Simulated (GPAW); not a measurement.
# YCu (Pm-3m) in GPAW: convergence with smearing width (eV)

Aim: find how far smearing width (eV) must go before the results for YCu settle, at RPBE. This setting moves, with any that are tied to it; all else stays.

Everything below comes from runs of GPAW 26.7.0. Logs are shortened: lines on timing, memory, paths and dates and some standing lists are left out, and cuts for length are marked. The log counts tension as positive stress, the text compression.

## 1. The crystal as given

It takes space group Pm-3m (No. 221, cubic). Conventional cell: a = 3.458 Å, b = 3.458 Å, c = 3.458 Å, α = 90.00°, β = 90.00°, γ = 90.00°. Y (site symmetry m-3m) is surrounded by 8 Cu at 2.99 Å. Cu (site symmetry m-3m) has 8 Y at 2.99 Å as nearest neighbours.

The cell comes from a database or a generator and needn't be the stable form of this composition.

## 2. With smearing width (eV) 0.5

run.py reads:

```python
from ase.dft.bandgap import bandgap
from ase.io import read, write
from ase.units import GPa
from gpaw import GPAW, PW

atoms = read('YCu.xyz')

calc = GPAW(mode=PW(600),
            xc='RPBE',
            kpts={'size': (8, 8, 8), 'gamma': True},
            occupations={'name': 'methfessel-paxton', 'order': 0, 'width': 0.5},
            nbands=23,
            convergence={'density': 1e-05, 'energy': 1e-05},
            maxiter=100,
            txt='gpaw.txt')
atoms.calc = calc
energy = atoms.get_potential_energy()
forces = atoms.get_forces()
stress = atoms.get_stress()
calc.write('gs.gpw')
write('result.traj', atoms)
print(f'Energy: {energy:.6f} eV')
print('Forces (eV/A):')
print(forces.round(4))
print('Stress (GPa):', (stress / GPa).round(3))
print('Fermi level:', round(calc.get_fermi_level(), 4), 'eV')
print(f'Gap: {bandgap(calc)[0]:.4f} eV, direct: {bandgap(calc, direct=True)[0]:.4f} eV')
```

YCu.xyz reads:

```xyz
2
Lattice="3.4581153900 0.0000000000 0.0000000000 0.0000000000 3.4581153900 0.0000000000 0.0000000000 0.0000000000 3.4581153900" Properties=species:S:1:pos:R:3 pbc="T T T"
Y      0.0000000000      0.0000000000      0.0000000000
Cu     1.7290576950      1.7290576950      1.7290576950
```

Potentials or basis: the program's PAW data sets (release 1.2.1) made for this functional, pw.

Command:

```bash
OMP_NUM_THREADS=1 python run.py
```

It took 18 s on 1 thread of Arm Neoverse V2, shared host; peak memory 0.16 GiB.

What came out:

```yaml
Free_energy: -8.1825 eV
Pressure: 4.2 GPa
Band_gap_on_the_k_mesh: none (metal or under the smearing width)
```

## 3. With smearing width (eV) 0.3

run.py, as its differences from that of step 2:

```diff
@@ -10,3 +10,3 @@
             kpts={'size': (8, 8, 8), 'gamma': True},
-            occupations={'name': 'methfessel-paxton', 'order': 0, 'width': 0.5},
+            occupations={'name': 'methfessel-paxton', 'order': 0, 'width': 0.3},
             nbands=23,
```

YCu.xyz is that of step 2.

Potentials or basis: the program's PAW data sets (release 1.2.1) made for this functional, pw.

Command:

```bash
OMP_NUM_THREADS=1 python run.py
```

Run time: 18 s. Hardware: 1 thread of Arm Neoverse V2, shared host; peak memory 0.16 GiB.

What came out:

| Property | Result |
| --- | --- |
| Free energy | -8.1278 eV |
| Pressure | 4.0 GPa |
| Band gap on the k mesh | none (metal or under the smearing width) |

## 4. With smearing width (eV) 0.2

run.py, as its differences from that of step 3:

```diff
@@ -10,3 +10,3 @@
             kpts={'size': (8, 8, 8), 'gamma': True},
-            occupations={'name': 'methfessel-paxton', 'order': 0, 'width': 0.3},
+            occupations={'name': 'methfessel-paxton', 'order': 0, 'width': 0.2},
             nbands=23,
```

YCu.xyz is that of step 3.

Command:

```bash
OMP_NUM_THREADS=1 python run.py
```

It took 19 s on 1 thread of Arm Neoverse V2, shared host; peak memory 0.16 GiB.

Results (log left out):

| Property | Result |
| --- | --- |
| Free energy | -8.1113 eV |
| Pressure | 4.0 GPa |
| Band gap on the k mesh | none (metal or under the smearing width) |

## 5. With smearing width (eV) 0.15

run.py, as its differences from that of step 4:

```diff
@@ -10,3 +10,3 @@
             kpts={'size': (8, 8, 8), 'gamma': True},
-            occupations={'name': 'methfessel-paxton', 'order': 0, 'width': 0.2},
+            occupations={'name': 'methfessel-paxton', 'order': 0, 'width': 0.15},
             nbands=23,
```

YCu.xyz is that of step 4.

Command:

```bash
OMP_NUM_THREADS=1 python run.py
```

Wall time 18 s (1 thread of Arm Neoverse V2, shared host); peak memory 0.16 GiB.

Results (log left out):

- Free energy: -8.1045 eV
- Pressure: 4.0 GPa
- Band gap on the k mesh: none (metal or under the smearing width)

## 6. With smearing width (eV) 0.1

run.py, as its differences from that of step 5:

```diff
@@ -10,3 +10,3 @@
             kpts={'size': (8, 8, 8), 'gamma': True},
-            occupations={'name': 'methfessel-paxton', 'order': 0, 'width': 0.15},
+            occupations={'name': 'methfessel-paxton', 'order': 0, 'width': 0.1},
             nbands=23,
```

YCu.xyz is that of step 5.

Potentials or basis: the program's PAW data sets (release 1.2.1) made for this functional, pw.

Command:

```bash
OMP_NUM_THREADS=1 python run.py
```

Run time: 18 s. Hardware: 1 thread of Arm Neoverse V2, shared host; peak memory 0.16 GiB.

The run converged. Its results:

- Free energy: -8.0991 eV
- Pressure: 3.9 GPa
- Band gap on the k mesh: none (metal or under the smearing width)

## 7. With smearing width (eV) 0.05

run.py, as its differences from that of step 6:

```diff
@@ -10,3 +10,3 @@
             kpts={'size': (8, 8, 8), 'gamma': True},
-            occupations={'name': 'methfessel-paxton', 'order': 0, 'width': 0.1},
+            occupations={'name': 'methfessel-paxton', 'order': 0, 'width': 0.05},
             nbands=23,
```

YCu.xyz is that of step 6.

Command:

```bash
OMP_NUM_THREADS=1 python run.py
```

It took 18 s on 1 thread of Arm Neoverse V2, shared host; peak memory 0.16 GiB.

The run converged. Its results:

```yaml
Free_energy: -8.0952 eV
Pressure: 3.9 GPa
Band_gap_on_the_k_mesh: none (metal or under the smearing width)
```

## 8. With smearing width (eV) 0.025

run.py, as its differences from that of step 7:

```diff
@@ -10,3 +10,3 @@
             kpts={'size': (8, 8, 8), 'gamma': True},
-            occupations={'name': 'methfessel-paxton', 'order': 0, 'width': 0.05},
+            occupations={'name': 'methfessel-paxton', 'order': 0, 'width': 0.025},
             nbands=23,
```

YCu.xyz is that of step 7.

Command:

```bash
OMP_NUM_THREADS=1 python run.py
```

Wall time 17 s (1 thread of Arm Neoverse V2, shared host); peak memory 0.16 GiB.

Results (log left out):

| Property | Result |
| --- | --- |
| Free energy | -8.0939 eV |
| Pressure | 4.0 GPa |
| Band gap on the k mesh | none (metal or under the smearing width) |

## 9. With smearing width (eV) 0.01

run.py, as its differences from that of step 8:

```diff
@@ -10,3 +10,3 @@
             kpts={'size': (8, 8, 8), 'gamma': True},
-            occupations={'name': 'methfessel-paxton', 'order': 0, 'width': 0.025},
+            occupations={'name': 'methfessel-paxton', 'order': 0, 'width': 0.01},
             nbands=23,
```

YCu.xyz is that of step 8.

Potentials or basis: the program's PAW data sets (release 1.2.1) made for this functional, pw.

Command:

```bash
OMP_NUM_THREADS=1 python run.py
```

gpaw.txt:

```text
__  _  _
 | _ |_)|_||  |
 |__||  | ||/\| - 26.7.0

Input parameters:
  mode=PW(ecut=600.0),
  convergence={'density': 1e-05, 'energy': 1e-05},
  kpts=MonkhorstPack(size=(8, 8, 8), gamma=True),
  maxiter=100,
  nbands=23,
  occupations=Occupations(name='methfessel-paxton', order=0, width=0.01),
  xc=XC(name='RPBE')

Diagonalizing LCAO Hamiltonian
Converting LCAO to pw mode
   .-------.
  /|       |
 * |       |
 | |  Cu   |
 | .-------.
 |/       /
 Y-------*

Atoms  # Å, Bohr magnetons
|   | symbol |        x |        y |        z |    initial magnetic moments |
|---|--------|----------|----------|----------|-----------------------------|
| 0 |      Y | 0.000000 | 0.000000 | 0.000000 | ( 0.0000,  0.0000,  0.0000) |
| 1 |     Cu | 1.729058 | 1.729058 | 1.729058 | ( 0.0000,  0.0000,  0.0000) |

Unit cell  # Å
| periodic |        x |        y |        z |  lengths |    angles |
|----------|----------|----------|----------|----------|-----------|
|      yes | 3.458115 | 0.000000 | 0.000000 | 3.458115 | 90.000000 |
|      yes | 0.000000 | 3.458115 | 0.000000 | 3.458115 | 90.000000 |
|      yes | 0.000000 | 0.000000 | 3.458115 | 3.458115 | 90.000000 |

Number of symmetries: 48
Symmetry operations  # r_c * U_cc + t_c -> r_c
|    | kind |            matrix            |
|----|------|------------------------------|
|  0 |  E   |  1, 0, 0,  0, 1, 0,  0, 0, 1 |
|  1 |  σ   |  1, 0, 0,  0, 1, 0,  0, 0,-1 |
|  2 |  σ   |  1, 0, 0,  0, 0, 1,  0, 1, 0 |
|  3 |  C4  |  1, 0, 0,  0, 0, 1,  0,-1, 0 |
|  4 |  C4  |  1, 0, 0,  0, 0,-1,  0, 1, 0 |
|  5 |  σ   |  1, 0, 0,  0, 0,-1,  0,-1, 0 |
|  6 |  σ   |  1, 0, 0,  0,-1, 0,  0, 0, 1 |
|  7 |  C2  |  1, 0, 0,  0,-1, 0,  0, 0,-1 |
|  8 |  σ   |  0, 1, 0,  1, 0, 0,  0, 0, 1 |
|  9 |  C2  |  0, 1, 0,  1, 0, 0,  0, 0,-1 |
| 10 |  C3  |  0, 1, 0,  0, 0, 1,  1, 0, 0 |
| 11 |  S6  |  0, 1, 0,  0, 0, 1, -1, 0, 0 |
| 12 |  S6  |  0, 1, 0,  0, 0,-1,  1, 0, 0 |
| 13 |  C3  |  0, 1, 0,  0, 0,-1, -1, 0, 0 |
| 14 |  C4  |  0, 1, 0, -1, 0, 0,  0, 0, 1 |
| 15 |  S4  |  0, 1, 0, -1, 0, 0,  0, 0,-1 |
| 16 |  C3  |  0, 0, 1,  1, 0, 0,  0, 1, 0 |
| 17 |  S6  |  0, 0, 1,  1, 0, 0,  0,-1, 0 |
| 18 |  σ   |  0, 0, 1,  0, 1, 0,  1, 0, 0 |
| 19 |  C4  |  0, 0, 1,  0, 1, 0, -1, 0, 0 |
| 20 |  C2  |  0, 0, 1,  0,-1, 0,  1, 0, 0 |
| 21 |  S4  |  0, 0, 1,  0,-1, 0, -1, 0, 0 |
| 22 |  S6  |  0, 0, 1, -1, 0, 0,  0, 1, 0 |
| 23 |  C3  |  0, 0, 1, -1, 0, 0,  0,-1, 0 |
| 24 |  S6  |  0, 0,-1,  1, 0, 0,  0, 1, 0 |
| 25 |  C3  |  0, 0,-1,  1, 0, 0,  0,-1, 0 |
| 26 |  C4  |  0, 0,-1,  0, 1, 0,  1, 0, 0 |
| 27 |  σ   |  0, 0,-1,  0, 1, 0, -1, 0, 0 |
| 28 |  S4  |  0, 0,-1,  0,-1, 0,  1, 0, 0 |
| 29 |  C2  |  0, 0,-1,  0,-1, 0, -1, 0, 0 |
| 30 |  C3  |  0, 0,-1, -1, 0, 0,  0, 1, 0 |
| 31 |  S6  |  0, 0,-1, -1, 0, 0,  0,-1, 0 |
| 32 |  C4  |  0,-1, 0,  1, 0, 0,  0, 0, 1 |
| 33 |  S4  |  0,-1, 0,  1, 0, 0,  0, 0,-1 |
| 34 |  S6  |  0,-1, 0,  0, 0, 1,  1, 0, 0 |
| 35 |  C3  |  0,-1, 0,  0, 0, 1, -1, 0, 0 |
| 36 |  C3  |  0,-1, 0,  0, 0,-1,  1, 0, 0 |
| 37 |  S6  |  0,-1, 0,  0, 0,-1, -1, 0, 0 |
| 38 |  σ   |  0,-1, 0, -1, 0, 0,  0, 0, 1 |
| 39 |  C2  |  0,-1, 0, -1, 0, 0,  0, 0,-1 |
| 40 |  σ   | -1, 0, 0,  0, 1, 0,  0, 0, 1 |
| 41 |  C2  | -1, 0, 0,  0, 1, 0,  0, 0,-1 |
| 42 |  C2  | -1, 0, 0,  0, 0, 1,  0, 1, 0 |
| 43 |  S4  | -1, 0, 0,  0, 0, 1,  0,-1, 0 |
| 44 |  S4  | -1, 0, 0,  0, 0,-1,  0, 1, 0 |
| 45 |  C2  | -1, 0, 0,  0, 0,-1,  0,-1, 0 |
| 46 |  C2  | -1, 0, 0,  0,-1, 0,  0, 0, 1 |
| 47 |  i   | -1, 0, 0,  0,-1, 0,  0, 0,-1 |

BZ-sampling:
  Number of BZ points: 512
  Number of IBZ points: 35

  Monkhorst-Pack size: [8, 8, 8]
  Monkhorst-Pack shift: [0.0625, 0.0625, 0.0625]

K-points  # in reciprocal-cell coordinates
|     |                                coordinates |     weight |
|-----|--------------------------------------------|------------|
|   0 | (  0.00000000,   0.00000000,   0.00000000) | 0.00195312 |
|   1 | (  0.12500000,   0.00000000,   0.00000000) | 0.01171875 |
|   2 | (  0.12500000,   0.12500000,   0.00000000) | 0.02343750 |
|   3 | (  0.12500000,   0.12500000,   0.12500000) | 0.01562500 |
|   4 | (  0.25000000,   0.00000000,   0.00000000) | 0.01171875 |
|   5 | (  0.25000000,   0.12500000,   0.00000000) | 0.04687500 |
|   6 | (  0.25000000,   0.12500000,   0.12500000) | 0.04687500 |
|   7 | (  0.25000000,   0.25000000,   0.00000000) | 0.02343750 |
|   8 | (  0.25000000,   0.25000000,   0.12500000) | 0.04687500 |
|   9 | (  0.25000000,   0.25000000,   0.25000000) | 0.01562500 |
| ... |                                            |            |
|  34 | (  0.50000000,   0.50000000,   0.50000000) | 0.00195312 |

Plane wave coefficients: 1406
Cutoff: 600.0 eV

Spin-components: 1 (collinear spins)
Bands:           23
Projectors:      12
Spin-degeneracy: 2
Datatype:        complex128

Parallelization:
  kpt:    1
  domain: 1
  band:   1

Density:
  Valence electrons: 22.0
  Components: 1
  Grid points: [20 20 20]
  Charge: 0.0  # |e|

Potential:
  Grid points: [20 20 20]

species:
  Y:
    name:    Yttrium
    Z:       39.0
    valence: 11
    core:    28
    charge:  0.0  # [|e|]
    compensation charges:
      type: gauss
      rc: 0.40  # [Å]
      lmax: 2
    cutoffs:
      filter: 2.39  # [Å]
      core: 1.70  # [Å]
    projectors
    | kind |    occ | energy [eV] | rcut [Å] |
    |------|--------|-------------|----------|
    |   4s |  2.000 |     -47.999 |    1.328 |
    |   5s |  2.000 |      -4.056 |    1.328 |
    |   4p |  6.000 |     -27.950 |    1.318 |
    |   5p |  0.000 |      -1.450 |    1.318 |
    |   4d |  1.000 |      -2.487 |    1.286 |
    |    d |        |      24.724 |    1.286 |

    Using partial waves for Y as LCAO basis

  Cu:
    name:    Copper
    Z:       29.0
    valence: 11
    core:    18
    charge:  0.0  # [|e|]
    compensation charges:
      type: gauss
      rc: 0.33  # [Å]
      lmax: 2
    cutoffs:
      filter: 2.06  # [Å]
      core: 2.43  # [Å]
    projectors
    | kind |    occ | energy [eV] | rcut [Å] |
    |------|--------|-------------|----------|
    |   4s |  1.000 |      -4.495 |    1.164 |
    |   4p |  0.000 |      -0.718 |    1.164 |
    |   3d | 10.000 |      -4.953 |    1.058 |
    |    s |        |      22.716 |    1.164 |
    |    p |        |      26.494 |    1.164 |
    |    d |        |      22.259 |    1.058 |

    Using partial waves for Cu as LCAO basis

Reference energy: -137125.610939  # eV

eigensolver:
  PPCG
  Converge bands: occupied
  niter=2

density mixing:
  MSR1-Mixer
  Pratt-step length: 0.05
  Maximum mixing coefficient: 0.75
  Old densities: 10
  SVD Regularization: 0.005
  Good broyden scale: 1.0
  Trust region scale: 1.0
  Backstep threshold: 4.0
  History deletion threshold: 6.0
  Fourier metric: weight=20.0, sigma=0.015

occupation numbers:
  Methfessel-Paxton:
    width: 0.0100  # eV
    order: 0

poisson solver:
  ecut: 4800.0  # eV

xc functional:
  name: RPBE with 2 nearest neighbor stencil

convergence criteria:
- Maximum integral of absolute [dens]ity change: 1e-05 electrons / valence electron
- Maximum [total energy] change in last 3 cyles: 1e-05 eV / valence electron
- Maximum integral of absolute [eigenst]ate change: 4e-08 eV^2 / valence electron
maximum number of iterations: 100

SCF iterations
|iter     | |      energy | eigst |  dens |
|---------|-|-------------|-------|-------|
|iter:   1| |  -10.392726 | -0.05 |       |
|iter:   2| |   -8.660955 | -1.72 | -0.83 |
|iter:   3| |   -8.253517 | -2.15 | -1.13 |
|iter:   4| |   -8.144079 | -2.00 | -1.34 |
|iter:   5| |   -8.119492 | -3.43 | -1.70 |
|iter:   6| |   -8.092258 | -2.93 | -1.88 |
|iter:   7| |   -8.097103 | -3.57 | -2.29 |
|iter:   8| |   -8.093324 | -4.21 | -2.41 |
|iter:   9| |   -8.093190 | -5.83 | -2.94 |
|iter:  10| |   -8.093119c| -5.78 | -3.16 |
|iter:  11| |   -8.093118c| -7.53c| -4.01 |
|iter:  12| |   -8.093119c| -7.77c| -4.29 |
|iter:  13| |   -8.093119c| -8.69c| -5.76c|

Converged in 13 steps
Energy contributions relative to reference atoms: (reference = -137125.610939)

Energy contributions:
  Kinetic:         -11.894987
  Coulomb:           9.506568
  Zero:             -0.147699
  External:          0.000000
  Xc:               -5.556831
  Entropy:          -0.000341
  Spinorbit:         0.000000
  ----------------------------
  Free energy:      -8.093290
  Extrapolated:     -8.093119

dipole moment: (-12.921249, -12.921249, -12.921249)  # |e|*Ang

Fermi level: 7.883
Eigenvalues  # (at kpt = [0.000, 0.000, 0.000])
| band index |      eig [eV] | occ [0-2] |
|------------|---------------|-----------|
|          0 |       -34.968 |     2.000 |
|        ... |               |           |
|          2 |       -14.802 |     2.000 |
|          3 |       -14.802 |     2.000 |
|          4 |         1.282 |     2.000 |
|          5 |         4.150 |     2.000 |
|          6 |         4.150 |     2.000 |
|          7 |         4.882 |     2.000 |
[... 8 lines left out ...]
|         16 |        13.826 |     0.000 |
|         17 |        13.826 |     0.000 |
|        ... |               |           |
|         22 |        22.748 |     0.000 |

No gap
No difference between direct/indirect transitions

Forces  # eV/Ang
|        x |        y |        z |
|----------|----------|----------|
| -0.00000 | -0.00000 | -0.00000 |  # Y    0
|  0.00000 |  0.00000 |  0.00000 |  # Cu   1

Stress tensor  # eV/Ang^3
|         x |         y |         z |
|-----------|-----------|-----------|
| -0.025070 |  0.000000 |  0.000000 |
|  0.000000 | -0.025070 |  0.000000 |
|  0.000000 |  0.000000 | -0.025070 |

# Writing to gs.gpw (mode='')
```

stdout:

```text
Energy: -8.093119 eV
Forces (eV/A):
[[-0. -0. -0.]
 [ 0.  0.  0.]]
Stress (GPa): [-4.017 -4.017 -4.017  0.     0.     0.   ]
Fermi level: 7.8827 eV
Gap: 0.0000 eV, direct: 0.0000 eV
```

Run time: 17 s. Hardware: 1 thread of Arm Neoverse V2, shared host; peak memory 0.16 GiB.

What came out:

```
Free energy            : -8.0933 eV
Pressure               : 4.0 GPa
Band gap on the k mesh : none (metal or under the smearing width)
```

## 10. The series at a glance

```csv
smearing width (eV),"energy less the tightest run, at zero smearing (meV/atom)",pressure (GPa),SCF cycles,CPU time (s),peak memory (GiB)
0.5,1.05,4.22,14,18,0.16
0.3,-3.01,4.05,14,18,0.16
0.2,-1.86,3.99,14,19,0.16
0.15,-1.07,3.96,13,18,0.16
0.1,-0.62,3.93,13,18,0.16
0.05,-0.27,3.94,14,18,0.16
0.025,-0.10,3.98,13,17,0.16
0.01,0.00,4.02,13,17,0.16
```

Against the tightest run, the energy stays within 1 meV/atom from 0.1 on; the pressure stays within 0.1 GPa from 0.3 on. Narrower smearing needs a denser k mesh, so at a fixed mesh the narrowest width isn't the most accurate. The tightest run that finished is the yardstick and may itself not be fully converged.

Caveats: with these Cu and Au data sets, volumes or pressures lay over 1.5 % or 2 GPa off other programs in two to four cells of ten.
